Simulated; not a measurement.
## Two runs on ZrOs

The cell is COD entry 1523503, as deposited and not checked against the literature; nothing was relaxed. The listed cell was then made from it by scaling, straining or moving an atom.

First run: DFT, PBE, PAW with the program's default frozen-core files, scalar-relativistic.

Command: `dft run input.yaml --threads 1 --pin off --max-ram 2048MiB --backend cpu --events-out ev --progress --plain --runs-dir out` The run took 3 s on 1 thread of Intel(R) Xeon(R) 6975P-C (Granite Rapids), with other jobs on the host, peak memory 0.46 GiB.

```yaml
crystal:
  lattice:
    - [3.2899681651, 0.0, 0.0]
    - [0.0, 3.2899681651, 0.0]
    - [0.0, 0.0, 3.2899681651]
  atoms:
    - { symbol: Zr, position: [0.5, 0.5, 0.5] }
    - { symbol: Os, position: [0.0, 0.0, 0.0] }
kpoints:
  mp_grid: { grid: [13, 13, 13] }
scf:
  occupations: { method: fermi_dirac, width: 0.03 }
hamiltonian:
  xc: pbe
  pseudopotentials: { kind: paw }
output:
  forces: true
  stress: true
  eigenvalues: true
  efg: { contact_densities: true }
```

Result: converged; pressure -1.39 GPa; no gap on the k mesh; 6 SCF iterations.

Spin–orbit coupling is left out, though it moves levels of the heavy atoms by tenths of an eV or more.

The input is then changed:

```diff
@@ -13,5 +13,5 @@
 hamiltonian:
   xc: pbe
-  pseudopotentials: { kind: paw }
+  pseudopotentials: { kind: nc, accuracy: standard }
 output:
   forces: true
```

Predict the outcome of the changed run.

It was refused before any iteration. The program says:
```
Error: output.efg without hamiltonian.pseudopotentials.kind: paw|paw_fr|all_electron or hamiltonian.pseudopotentials.kind: all_electron — the all-electron EFG reconstruction needs the PAW one-centre densities; drop the efg request, or set kind: paw (paw_fr under spin-orbit coupling) (under a functional that reads the kinetic-energy density, kind: paw is refused in some combinations and carries risks of its own in the rest: see hamiltonian.xc for the refusals and hamiltonian.pseudopotentials.kind for the risks, both in the input reference; kind: paw is refused beside gw.static_remainder)
```
